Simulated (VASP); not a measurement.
# CsBr (Pm-3m) in VASP: notebook, part 4 of 7

VASP 6.6.1. Earlier steps stand in the parts before.

## 45. Equation of state, PBE, 39.25 Å³/atom

INCAR

```
SYSTEM = CsBr
PREC     = Low            ! precision mode
ENCUT    = 400            ! plane-wave cutoff, eV
EDIFF    = 1E-6           ! SCF threshold, eV
ISMEAR   = 0              ! smearing method
SIGMA    = 0.05           ! smearing width, eV
LREAL    = .FALSE.        ! projectors in reciprocal space
LASPH    = .TRUE.         ! aspherical terms in the spheres
NELM     = 100            ! most SCF steps
ALGO     = Normal         ! electronic algorithm
ISIF     = 2              ! what is computed and relaxed
LWAVE    = .FALSE.        ! write WAVECAR
LCHARG   = .FALSE.        ! write CHGCAR
GGA      = PE             ! functional
ADDGRID  = .FALSE.
```

KPOINTS

```
regular mesh
0
G
  4 4 4
  0 0 0
```

POSCAR

```
CsBr
1.0
    4.2819260788      0.0000000000      0.0000000000
    0.0000000000      4.2819260788      0.0000000000
    0.0000000000      0.0000000000      4.2819260788
Cs Br
1 1
Direct
    0.0000000000      0.0000000000      0.0000000000
    0.5000000000      0.5000000000      0.5000000000
```

Potentials or basis: VASP PAW PBE potentials, release 64 (Cs_sv, Br).

On the command line:

```console
cat potpaw_PBE.64/Cs_sv/POTCAR potpaw_PBE.64/Br/POTCAR > POTCAR
mpirun -np 1 vasp_std > vasp.out
```

Wall time 5.9 s (1 thread of AMD EPYC 7R13 (Zen 3), shared host); peak memory 0.09 GiB.

These settings aren't checked as converged: the numbers below hold their error.

What came out:

* Free energy: -6.0009 eV
* Pressure: 1.1 GPa
* Band gap on the k mesh: 4.53 eV, direct

Caveat: spin-orbit coupling is left out, which moves the levels of the heavy elements.

## 46. Equation of state, PBE, 41.68 Å³/atom

INCAR is that of step 45.

KPOINTS is that of step 45.

POSCAR

```
CsBr
1.0
    4.3684529483      0.0000000000      0.0000000000
    0.0000000000      4.3684529483      0.0000000000
    0.0000000000      0.0000000000      4.3684529483
Cs Br
1 1
Direct
    0.0000000000      0.0000000000      0.0000000000
    0.5000000000      0.5000000000      0.5000000000
```

On the command line:

```console
cat potpaw_PBE.64/Cs_sv/POTCAR potpaw_PBE.64/Br/POTCAR > POTCAR
mpirun -np 1 vasp_std > vasp.out
```

Wall time 4.8 s (1 thread of AMD EPYC 7R13 (Zen 3), shared host); peak memory 0.09 GiB.

These settings aren't checked as converged: the numbers below hold their error.

What came out:

| Quantity | Value |
| --- | --- |
| Free energy | -6.0216 eV |
| Pressure | 0.2 GPa |
| Band gap on the k mesh | 4.29 eV, indirect (least direct gap 4.31 eV) |

Caveat: spin-orbit coupling is left out, which moves the levels of the heavy elements.

## 47. Equation of state, PBE, 39.25 Å³/atom

INCAR, as its differences from that of step 46:

```diff
@@ -1,3 +1,3 @@
 SYSTEM = CsBr
-PREC     = Low            ! precision mode
+PREC     = Normal         ! precision mode
 ENCUT    = 400            ! plane-wave cutoff, eV
```

KPOINTS is that of step 46.

POSCAR

```
CsBr
1.0
    4.2819260788      0.0000000000      0.0000000000
    0.0000000000      4.2819260788      0.0000000000
    0.0000000000      0.0000000000      4.2819260788
Cs Br
1 1
Direct
    0.0000000000      0.0000000000      0.0000000000
    0.5000000000      0.5000000000      0.5000000000
```

On the command line:

```console
cat potpaw_PBE.64/Cs_sv/POTCAR potpaw_PBE.64/Br/POTCAR > POTCAR
mpirun -np 1 vasp_std > vasp.out
```

Run time: 6.5 s. Hardware: 1 thread of AMD EPYC 7R13 (Zen 3), shared host; peak memory 0.1 GiB.

These settings aren't checked as converged: the numbers below hold their error.

What came out:

* Free energy: -6.0014 eV
* Pressure: 1.1 GPa
* Band gap on the k mesh: 4.53 eV, direct

Caveat: spin-orbit coupling is left out, which moves the levels of the heavy elements.

## 48. Equation of state, PBE, 41.68 Å³/atom

INCAR is that of step 47.

KPOINTS is that of step 47.

POSCAR

```
CsBr
1.0
    4.3684529483      0.0000000000      0.0000000000
    0.0000000000      4.3684529483      0.0000000000
    0.0000000000      0.0000000000      4.3684529483
Cs Br
1 1
Direct
    0.0000000000      0.0000000000      0.0000000000
    0.5000000000      0.5000000000      0.5000000000
```

Potentials or basis: VASP PAW PBE potentials, release 64 (Cs_sv, Br).

On the command line:

```console
cat potpaw_PBE.64/Cs_sv/POTCAR potpaw_PBE.64/Br/POTCAR > POTCAR
mpirun -np 1 vasp_std > vasp.out
```

Run time: 7.5 s. Hardware: 1 thread of AMD EPYC 7R13 (Zen 3), shared host; peak memory 0.11 GiB.

The run converged, but some of its settings lie outside the range that counts as converged, so its numbers aren't taken as properties of the crystal.

What came out:

```yaml
Free_energy: -6.0220 eV
Pressure: 0.2 GPa
Band_gap_on_the_k_mesh: 4.29 eV, indirect (least direct gap 4.31 eV)
```

Caveat: spin-orbit coupling is left out, which moves the levels of the heavy elements.

## 49. Equation of state, PBE, 39.25 Å³/atom

INCAR, as its differences from that of step 48:

```diff
@@ -1,3 +1,3 @@
 SYSTEM = CsBr
-PREC     = Normal         ! precision mode
+PREC     = Accurate       ! precision mode
 ENCUT    = 400            ! plane-wave cutoff, eV
@@ -6,3 +6,3 @@
 SIGMA    = 0.05           ! smearing width, eV
-LREAL    = .FALSE.        ! projectors in reciprocal space
+LREAL    = Auto         
 LASPH    = .TRUE.         ! aspherical terms in the spheres
```

KPOINTS is that of step 48.

POSCAR

```
CsBr
1.0
    4.2819260788      0.0000000000      0.0000000000
    0.0000000000      4.2819260788      0.0000000000
    0.0000000000      0.0000000000      4.2819260788
Cs Br
1 1
Direct
    0.0000000000      0.0000000000      0.0000000000
    0.5000000000      0.5000000000      0.5000000000
```

On the command line:

```console
cat potpaw_PBE.64/Cs_sv/POTCAR potpaw_PBE.64/Br/POTCAR > POTCAR
mpirun -np 1 vasp_std > vasp.out
```

Wall time 9.4 s (1 thread of AMD EPYC 7R13 (Zen 3), shared host); peak memory 0.12 GiB.

These settings aren't checked as converged: the numbers below hold their error.

Results:

```yaml
Free_energy: -6.0017 eV
Pressure: 1.1 GPa
Band_gap_on_the_k_mesh: 4.53 eV, direct
```

Caveat: spin-orbit coupling is left out, which moves the levels of the heavy elements.

## 50. Equation of state, PBE, 41.68 Å³/atom

INCAR is that of step 49.

KPOINTS is that of step 49.

POSCAR

```
CsBr
1.0
    4.3684529483      0.0000000000      0.0000000000
    0.0000000000      4.3684529483      0.0000000000
    0.0000000000      0.0000000000      4.3684529483
Cs Br
1 1
Direct
    0.0000000000      0.0000000000      0.0000000000
    0.5000000000      0.5000000000      0.5000000000
```

On the command line:

```console
cat potpaw_PBE.64/Cs_sv/POTCAR potpaw_PBE.64/Br/POTCAR > POTCAR
mpirun -np 1 vasp_std > vasp.out
```

It took 9.6 s on 1 thread of AMD EPYC 7R13 (Zen 3), shared host; peak memory 0.12 GiB.

The run converged, but some of its settings lie outside the range that counts as converged, so its numbers aren't taken as properties of the crystal.

What came out:

| Quantity | Value |
| --- | --- |
| Free energy | -6.0219 eV |
| Pressure | 0.2 GPa |
| Band gap on the k mesh | 4.29 eV, indirect (least direct gap 4.31 eV) |

Caveat: spin-orbit coupling is left out, which moves the levels of the heavy elements.

## 51. Equation of state, PBE, 39.25 Å³/atom

INCAR, as its differences from that of step 50:

```diff
@@ -3,6 +3,6 @@
 ENCUT    = 400            ! plane-wave cutoff, eV
-EDIFF    = 1E-6           ! SCF threshold, eV
+EDIFF    = 0.01           ! SCF threshold, eV
 ISMEAR   = 0              ! smearing method
 SIGMA    = 0.05           ! smearing width, eV
-LREAL    = Auto         
+LREAL    = .FALSE.        ! projectors in reciprocal space
 LASPH    = .TRUE.         ! aspherical terms in the spheres
```

KPOINTS is that of step 50.

POSCAR

```
CsBr
1.0
    4.2819260788      0.0000000000      0.0000000000
    0.0000000000      4.2819260788      0.0000000000
    0.0000000000      0.0000000000      4.2819260788
Cs Br
1 1
Direct
    0.0000000000      0.0000000000      0.0000000000
    0.5000000000      0.5000000000      0.5000000000
```

Potentials or basis: VASP PAW PBE potentials, release 64 (Cs_sv, Br).

On the command line:

```console
cat potpaw_PBE.64/Cs_sv/POTCAR potpaw_PBE.64/Br/POTCAR > POTCAR
mpirun -np 1 vasp_std > vasp.out
```

Run time: 4.1 s. Hardware: 1 thread of AMD EPYC 7R13 (Zen 3), shared host; peak memory 0.12 GiB.

These settings aren't checked as converged: the numbers below hold their error.

Results:

```yaml
Free_energy: -6.0010 eV
Pressure: 1.3 GPa
Band_gap_on_the_k_mesh: 4.54 eV, direct
```

Caveat: spin-orbit coupling is left out, which moves the levels of the heavy elements.

## 52. Equation of state, PBE, 41.68 Å³/atom

INCAR is that of step 51.

KPOINTS is that of step 51.

POSCAR

```
CsBr
1.0
    4.3684529483      0.0000000000      0.0000000000
    0.0000000000      4.3684529483      0.0000000000
    0.0000000000      0.0000000000      4.3684529483
Cs Br
1 1
Direct
    0.0000000000      0.0000000000      0.0000000000
    0.5000000000      0.5000000000      0.5000000000
```

On the command line:

```console
cat potpaw_PBE.64/Cs_sv/POTCAR potpaw_PBE.64/Br/POTCAR > POTCAR
mpirun -np 1 vasp_std > vasp.out
```

Wall time 4.5 s (1 thread of AMD EPYC 7R13 (Zen 3), shared host); peak memory 0.12 GiB.

The run converged, but some of its settings lie outside the range that counts as converged, so its numbers aren't taken as properties of the crystal.

What came out:

```yaml
Free_energy: -6.0215 eV
Pressure: 0.4 GPa
Band_gap_on_the_k_mesh: 4.31 eV, indirect (least direct gap 4.33 eV)
```

Caveat: spin-orbit coupling is left out, which moves the levels of the heavy elements.

## 53. Equation of state, PBE, 39.25 Å³/atom

INCAR, as its differences from that of step 52:

```diff
@@ -3,3 +3,3 @@
 ENCUT    = 400            ! plane-wave cutoff, eV
-EDIFF    = 0.01           ! SCF threshold, eV
+EDIFF    = 0.001          ! SCF threshold, eV
 ISMEAR   = 0              ! smearing method
```

KPOINTS is that of step 52.

POSCAR

```
CsBr
1.0
    4.2819260788      0.0000000000      0.0000000000
    0.0000000000      4.2819260788      0.0000000000
    0.0000000000      0.0000000000      4.2819260788
Cs Br
1 1
Direct
    0.0000000000      0.0000000000      0.0000000000
    0.5000000000      0.5000000000      0.5000000000
```

On the command line:

```console
cat potpaw_PBE.64/Cs_sv/POTCAR potpaw_PBE.64/Br/POTCAR > POTCAR
mpirun -np 1 vasp_std > vasp.out
```

It took 6.3 s on 1 thread of AMD EPYC 7R13 (Zen 3), shared host; peak memory 0.12 GiB.

These settings aren't checked as converged: the numbers below hold their error.

What came out:

```
Free energy            : -6.0014 eV
Pressure               : 1.2 GPa
Band gap on the k mesh : 4.52 eV, direct
```

Caveat: spin-orbit coupling is left out, which moves the levels of the heavy elements.

## 54. Equation of state, PBE, 41.68 Å³/atom

INCAR is that of step 53.

KPOINTS is that of step 53.

POSCAR

```
CsBr
1.0
    4.3684529483      0.0000000000      0.0000000000
    0.0000000000      4.3684529483      0.0000000000
    0.0000000000      0.0000000000      4.3684529483
Cs Br
1 1
Direct
    0.0000000000      0.0000000000      0.0000000000
    0.5000000000      0.5000000000      0.5000000000
```

Potentials or basis: VASP PAW PBE potentials, release 64 (Cs_sv, Br).

On the command line:

```console
cat potpaw_PBE.64/Cs_sv/POTCAR potpaw_PBE.64/Br/POTCAR > POTCAR
mpirun -np 1 vasp_std > vasp.out
```

It took 7.3 s on 1 thread of AMD EPYC 7R13 (Zen 3), shared host; peak memory 0.12 GiB.

These settings aren't checked as converged: the numbers below hold their error.

Results:

| Quantity | Value |
| --- | --- |
| Free energy | -6.0219 eV |
| Pressure | 0.2 GPa |
| Band gap on the k mesh | 4.28 eV, indirect (least direct gap 4.30 eV) |

Caveat: spin-orbit coupling is left out, which moves the levels of the heavy elements.

## 55. Equation of state, PBE, 39.25 Å³/atom

INCAR, as its differences from that of step 54:

```diff
@@ -3,3 +3,3 @@
 ENCUT    = 400            ! plane-wave cutoff, eV
-EDIFF    = 0.001          ! SCF threshold, eV
+EDIFF    = 1E-4           ! SCF threshold, eV
 ISMEAR   = 0              ! smearing method
```

KPOINTS is that of step 54.

POSCAR

```
CsBr
1.0
    4.2819260788      0.0000000000      0.0000000000
    0.0000000000      4.2819260788      0.0000000000
    0.0000000000      0.0000000000      4.2819260788
Cs Br
1 1
Direct
    0.0000000000      0.0000000000      0.0000000000
    0.5000000000      0.5000000000      0.5000000000
```

On the command line:

```console
cat potpaw_PBE.64/Cs_sv/POTCAR potpaw_PBE.64/Br/POTCAR > POTCAR
mpirun -np 1 vasp_std > vasp.out
```

Run time: 7.7 s. Hardware: 1 thread of AMD EPYC 7R13 (Zen 3), shared host; peak memory 0.12 GiB.

These settings aren't checked as converged: the numbers below hold their error.

Results:

* Free energy: -6.0014 eV
* Pressure: 1.1 GPa
* Band gap on the k mesh: 4.52 eV, direct

Caveat: spin-orbit coupling is left out, which moves the levels of the heavy elements.

## 56. Equation of state, PBE, 41.68 Å³/atom

INCAR is that of step 55.

KPOINTS is that of step 55.

POSCAR

```
CsBr
1.0
    4.3684529483      0.0000000000      0.0000000000
    0.0000000000      4.3684529483      0.0000000000
    0.0000000000      0.0000000000      4.3684529483
Cs Br
1 1
Direct
    0.0000000000      0.0000000000      0.0000000000
    0.5000000000      0.5000000000      0.5000000000
```

On the command line:

```console
cat potpaw_PBE.64/Cs_sv/POTCAR potpaw_PBE.64/Br/POTCAR > POTCAR
mpirun -np 1 vasp_std > vasp.out
```

Wall time 8 s (1 thread of AMD EPYC 7R13 (Zen 3), shared host); peak memory 0.12 GiB.

The run converged, but some of its settings lie outside the range that counts as converged, so its numbers aren't taken as properties of the crystal.

Results:

```
Free energy            : -6.0220 eV
Pressure               : 0.2 GPa
Band gap on the k mesh : 4.29 eV, indirect (least direct gap 4.31 eV)
```

Caveat: spin-orbit coupling is left out, which moves the levels of the heavy elements.

## 57. Equation of state, PBE, 39.25 Å³/atom

INCAR, as its differences from that of step 56:

```diff
@@ -3,3 +3,3 @@
 ENCUT    = 400            ! plane-wave cutoff, eV
-EDIFF    = 1E-4           ! SCF threshold, eV
+EDIFF    = 1E-5           ! SCF threshold, eV
 ISMEAR   = 0              ! smearing method
```

KPOINTS is that of step 56.

POSCAR

```
CsBr
1.0
    4.2819260788      0.0000000000      0.0000000000
    0.0000000000      4.2819260788      0.0000000000
    0.0000000000      0.0000000000      4.2819260788
Cs Br
1 1
Direct
    0.0000000000      0.0000000000      0.0000000000
    0.5000000000      0.5000000000      0.5000000000
```

Potentials or basis: VASP PAW PBE potentials, release 64 (Cs_sv, Br).

On the command line:

```console
cat potpaw_PBE.64/Cs_sv/POTCAR potpaw_PBE.64/Br/POTCAR > POTCAR
mpirun -np 1 vasp_std > vasp.out
```

Run time: 6.4 s. Hardware: 1 thread of AMD EPYC 7R13 (Zen 3), shared host; peak memory 0.12 GiB.

These settings aren't checked as converged: the numbers below hold their error.

What came out:

| Item | Value |
| --- | --- |
| Free energy | -6.0014 eV |
| Pressure | 1.1 GPa |
| Band gap on the k mesh | 4.53 eV, direct |

Caveat: spin-orbit coupling is left out, which moves the levels of the heavy elements.

## 58. Equation of state, PBE, 41.68 Å³/atom

INCAR is that of step 57.

KPOINTS is that of step 57.

POSCAR

```
CsBr
1.0
    4.3684529483      0.0000000000      0.0000000000
    0.0000000000      4.3684529483      0.0000000000
    0.0000000000      0.0000000000      4.3684529483
Cs Br
1 1
Direct
    0.0000000000      0.0000000000      0.0000000000
    0.5000000000      0.5000000000      0.5000000000
```

On the command line:

```console
cat potpaw_PBE.64/Cs_sv/POTCAR potpaw_PBE.64/Br/POTCAR > POTCAR
mpirun -np 1 vasp_std > vasp.out
```

It took 8.3 s on 1 thread of AMD EPYC 7R13 (Zen 3), shared host; peak memory 0.12 GiB.

The run converged, but some of its settings lie outside the range that counts as converged, so its numbers aren't taken as properties of the crystal.

Results:

```yaml
Free_energy: -6.0220 eV
Pressure: 0.2 GPa
Band_gap_on_the_k_mesh: 4.30 eV, indirect (least direct gap 4.31 eV)
```

Caveat: spin-orbit coupling is left out, which moves the levels of the heavy elements.

## 59. Equation of state, PBE, 39.25 Å³/atom

INCAR, as its differences from that of step 58:

```diff
@@ -3,3 +3,3 @@
 ENCUT    = 400            ! plane-wave cutoff, eV
-EDIFF    = 1E-5           ! SCF threshold, eV
+EDIFF    = 1E-6           ! SCF threshold, eV
 ISMEAR   = 0              ! smearing method
@@ -14,2 +14,2 @@
 GGA      = PE             ! functional
-ADDGRID  = .FALSE.
+ADDGRID  = .TRUE.
```

KPOINTS is that of step 58.

POSCAR

```
CsBr
1.0
    4.2819260788      0.0000000000      0.0000000000
    0.0000000000      4.2819260788      0.0000000000
    0.0000000000      0.0000000000      4.2819260788
Cs Br
1 1
Direct
    0.0000000000      0.0000000000      0.0000000000
    0.5000000000      0.5000000000      0.5000000000
```

On the command line:

```console
cat potpaw_PBE.64/Cs_sv/POTCAR potpaw_PBE.64/Br/POTCAR > POTCAR
mpirun -np 1 vasp_std > vasp.out
```

Wall time 10 s (1 thread of AMD EPYC 7R13 (Zen 3), shared host); peak memory 0.18 GiB.

These settings aren't checked as converged: the numbers below hold their error.

Results:

```
Free energy            : -6.0014 eV
Pressure               : 1.1 GPa
Band gap on the k mesh : 4.53 eV, direct
```

Caveat: spin-orbit coupling is left out, which moves the levels of the heavy elements.

## 60. Equation of state, PBE, 41.68 Å³/atom

INCAR is that of step 59.

KPOINTS is that of step 59.

POSCAR

```
CsBr
1.0
    4.3684529483      0.0000000000      0.0000000000
    0.0000000000      4.3684529483      0.0000000000
    0.0000000000      0.0000000000      4.3684529483
Cs Br
1 1
Direct
    0.0000000000      0.0000000000      0.0000000000
    0.5000000000      0.5000000000      0.5000000000
```

Potentials or basis: VASP PAW PBE potentials, release 64 (Cs_sv, Br).

On the command line:

```console
cat potpaw_PBE.64/Cs_sv/POTCAR potpaw_PBE.64/Br/POTCAR > POTCAR
mpirun -np 1 vasp_std > vasp.out
```

Run time: 15 s. Hardware: 1 thread of AMD EPYC 7R13 (Zen 3), shared host; peak memory 0.18 GiB.

These settings aren't checked as converged: the numbers below hold their error.

Results:

```
Free energy            : -6.0220 eV
Pressure               : 0.2 GPa
Band gap on the k mesh : 4.29 eV, indirect (least direct gap 4.31 eV)
```

Caveat: spin-orbit coupling is left out, which moves the levels of the heavy elements.

## 61. Equation of state, PBE, 39.25 Å³/atom

INCAR, as its differences from that of step 60:

```diff
@@ -7,3 +7,3 @@
 LREAL    = .FALSE.        ! projectors in reciprocal space
-LASPH    = .TRUE.         ! aspherical terms in the spheres
+LASPH    = .FALSE.        ! aspherical terms in the spheres
 NELM     = 100            ! most SCF steps
@@ -14,2 +14,2 @@
 GGA      = PE             ! functional
-ADDGRID  = .TRUE.
+ADDGRID  = .FALSE.
```

KPOINTS is that of step 60.

POSCAR

```
CsBr
1.0
    4.2819260788      0.0000000000      0.0000000000
    0.0000000000      4.2819260788      0.0000000000
    0.0000000000      0.0000000000      4.2819260788
Cs Br
1 1
Direct
    0.0000000000      0.0000000000      0.0000000000
    0.5000000000      0.5000000000      0.5000000000
```

On the command line:

```console
cat potpaw_PBE.64/Cs_sv/POTCAR potpaw_PBE.64/Br/POTCAR > POTCAR
mpirun -np 1 vasp_std > vasp.out
```

Run time: 5.6 s. Hardware: 1 thread of AMD EPYC 7R13 (Zen 3), shared host; peak memory 0.12 GiB.

The run converged, but some of its settings lie outside the range that counts as converged, so its numbers aren't taken as properties of the crystal.

What came out:

* Free energy: -6.0014 eV
* Pressure: 1.1 GPa
* Band gap on the k mesh: 4.53 eV, direct

Caveat: spin-orbit coupling is left out, which moves the levels of the heavy elements.

## 62. Equation of state, PBE, 41.68 Å³/atom

INCAR is that of step 61.

KPOINTS is that of step 61.

POSCAR

```
CsBr
1.0
    4.3684529483      0.0000000000      0.0000000000
    0.0000000000      4.3684529483      0.0000000000
    0.0000000000      0.0000000000      4.3684529483
Cs Br
1 1
Direct
    0.0000000000      0.0000000000      0.0000000000
    0.5000000000      0.5000000000      0.5000000000
```

On the command line:

```console
cat potpaw_PBE.64/Cs_sv/POTCAR potpaw_PBE.64/Br/POTCAR > POTCAR
mpirun -np 1 vasp_std > vasp.out
```

It took 6.5 s on 1 thread of AMD EPYC 7R13 (Zen 3), shared host; peak memory 0.12 GiB.

These settings aren't checked as converged: the numbers below hold their error.

What came out:

| Property | Result |
| --- | --- |
| Free energy | -6.0220 eV |
| Pressure | 0.2 GPa |
| Band gap on the k mesh | 4.29 eV, indirect (least direct gap 4.31 eV) |

Caveat: spin-orbit coupling is left out, which moves the levels of the heavy elements.

(Part 4 of 7 ends here.)
